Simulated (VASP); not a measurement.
# LaCoO3 (R-3c) in VASP: a series of runs, part 2 of 5

VASP 6.6.1. The steps go on from the part before.

## Step 3: Relaxation of cell and atoms, PBE+U, collinear spin, ferromagnetic start

This run uses another cell than the first one, of 12.01 Å³/atom, 1.090 times its volume.

File INCAR:

```
ALGO     = Normal         # electronic algorithm
AMIX     = 0.2          
AMIX_MAG = 0.8          
BMIX     = 1E-4         
BMIX_MAG = 1E-4         
EDIFF    = 1E-7           # SCF threshold, eV
EDIFFG   = -0.005         # ionic threshold
ENCUT    = 600            # plane-wave cutoff, eV
GGA      = PE             # functional
IBRION   = 2              # ionic algorithm
ISIF     = 3              # what is computed and relaxed
ISMEAR   = 0              # smearing method
ISPIN    = 2              # spin polarisation
KPAR     = 4            
LASPH    = True           # aspherical terms in the spheres
LCHARG   = False          # write CHGCAR
LDAU     = True           # DFT+U
LDAUJ    = 0 0 0        
LDAUL    = -1 2 -1        # shell
LDAUPRINT= 1            
LDAUTYPE = 2            
LDAUU    = 0 3.3 0        # U, eV
LMAXMIX  = 6              # l up to which the mixer works
LORBIT   = 11             # projections on sites
LREAL    = False          # projectors in reciprocal space
LWAVE    = False          # write WAVECAR
MAGMOM   = 0 0 4 4 0 0 0 0 0 0 # initial moments
NELM     = 150            # most SCF steps
NSW      = 90             # ionic steps
PREC     = Accurate       # precision mode
SIGMA    = 0.03           # smearing width, eV
```

File KPOINTS:

```
k-points
0
Gamma
  6 6 6
```

File POSCAR:

```
LaCoO3                                  
1.0
    2.8099917797      1.6223495068      4.3913855738
   -2.8099917797      1.6223495068      4.3913855738
    0.0000000000     -3.2446990135      4.3913855738
  La              Co              O             
     2     2     6
Direct
     0.2500000000000000    0.2500000000000000    0.2500000000000000
     0.7500000000000000    0.7500000000000000    0.7500000000000000
     0.0000000000000000    0.0000000000000000    0.0000000000000000
     0.5000000000000000    0.5000000000000000    0.5000000000000000
     0.1791287736829082    0.3208712263170918    0.7500000000000000
     0.7499999999997523    0.1791287736826604    0.3208712263175875
     0.3208712263173396    0.7500000000002477    0.1791287736824126
     0.8208712263170919    0.6791287736829081    0.2500000000000000
     0.2500000000002477    0.8208712263173396    0.6791287736824123
     0.6791287736826604    0.2499999999997521    0.8208712263175877
```

Potentials or basis: VASP PAW PBE potentials, release 64 (La, Co, O).

The run is started by

```sh
cat potpaw_PBE.64/La/POTCAR potpaw_PBE.64/Co/POTCAR potpaw_PBE.64/O/POTCAR > POTCAR
mpirun -np 4 vasp_std > vasp.out
```

It took 4.7 min on 4 MPI ranks of Intel Xeon 6975P-C (Granite Rapids), shared host; peak memory 0.68 GiB.

The run converged. Its results:

```
Free energy                                           : -71.6079 eV
Relaxed volume                                        : 12.01 Å³/atom
Relaxed cell                                          : a = 5.460 Å, b = 5.460 Å, c = 5.460 Å, α = 61.94°, β = 61.94°, γ = 61.94°
Space group after relaxing (to 0.05 Å)                : R-3c (No. 167)
Energy gained by relaxing                             : 0.0 meV/atom
Ionic steps                                           : 2
Pressure after relaxing                               : 0.0 GPa
Largest force after relaxing                          : 0.004 eV/Å
Band gap on the k mesh                                : none (metal or under the smearing width)
Net moment                                            : 7.24 μB per cell
Site moments                                          : La +0.01; Co +2.97; O +0.18 μB
Valence electrons inside the program's atomic spheres : La 8.50; Co 7.90; O 5.00
```

Forces on the atoms (eV/Å):
```
La   0.000  0.000  0.000
La   0.000  0.000  0.000
Co   0.000  0.000  0.000
Co   0.000  0.000  0.000
O   -0.004  0.000  0.000
O    0.002 -0.004  0.000
O    0.002  0.004  0.000
O    0.004  0.000  0.000
O   -0.002  0.004  0.000
O   -0.002 -0.004  0.000
```

Final structure:
```cif
data_structure
_symmetry_space_group_name_H-M 'P 1'
_symmetry_Int_Tables_number 1
_cell_length_a 5.4595
_cell_length_b 5.4595
_cell_length_c 5.4595
_cell_angle_alpha 61.936
_cell_angle_beta 61.936
_cell_angle_gamma 61.936
_cell_volume 120.05
loop_
_atom_site_label
_atom_site_type_symbol
_atom_site_fract_x
_atom_site_fract_y
_atom_site_fract_z
_atom_site_occupancy
La1 La 0.25000 0.25000 0.25000 1
La2 La 0.75000 0.75000 0.75000 1
Co1 Co 0.00000 0.00000 0.00000 1
Co2 Co 0.50000 0.50000 0.50000 1
O1 O 0.17905 0.32095 0.75000 1
O2 O 0.75000 0.17905 0.32095 1
O3 O 0.32095 0.75000 0.17905 1
O4 O 0.82095 0.67905 0.25000 1
O5 O 0.25000 0.82095 0.67905 1
O6 O 0.67905 0.25000 0.82095 1
```

Levels at points of the mesh, in eV from the Fermi level:
Spin up:
```tsv
k point	band 38	band 39	band 40	band 41	band 42	band 43	band 44	band 45	band 46	band 47
(0.00, 0.00, 0.00)	-1.63	-1.63	-1.31	0.26	0.26	3.41	3.41	3.64	3.64	3.66
(0.50, 0.00, 0.00)	-1.92	-0.95	-0.95	-0.81	-0.81	3.56	3.56	3.62	3.62	3.72
(0.50, 0.50, 0.00)	-1.90	-1.81	-1.74	-0.90	0.24	3.58	3.59	3.64	3.70	3.76
(0.50, 0.50, 0.50)	-2.24	-1.16	-1.16	-1.16	-1.16	3.69	3.69	3.69	3.69	3.71
```
Spin down:
```
           k point  band 32  band 33  band 34  band 35  band 36  band 37
(0.00, 0.00, 0.00)    -1.29    -0.98    -0.96    -0.49    -0.49     0.76
(0.50, 0.00, 0.00)    -1.57    -1.29    -1.29     0.33     0.33     0.51
(0.50, 0.50, 0.00)    -1.54    -1.40    -1.36     0.00     0.25     0.30
(0.50, 0.50, 0.50)    -2.17    -1.49    -1.49     0.50     0.50     0.50
```

Eigenvalues of the final occupation matrices:
```csv
site,spin,trace,eigenvalues
site 3 d,1,4.96,0.97 0.98 0.98 1.01 1.01
site 3 d,2,2.04,0.17 0.17 0.37 0.37 0.96
site 4 d,1,4.96,0.97 0.98 0.98 1.01 1.01
site 4 d,2,2.04,0.17 0.17 0.37 0.37 0.96
```

The run has no spin-orbit coupling, so splittings on La are missing. The state reached can hang on the start; a lower one may exist.

(Continued in part 3 of 5.)
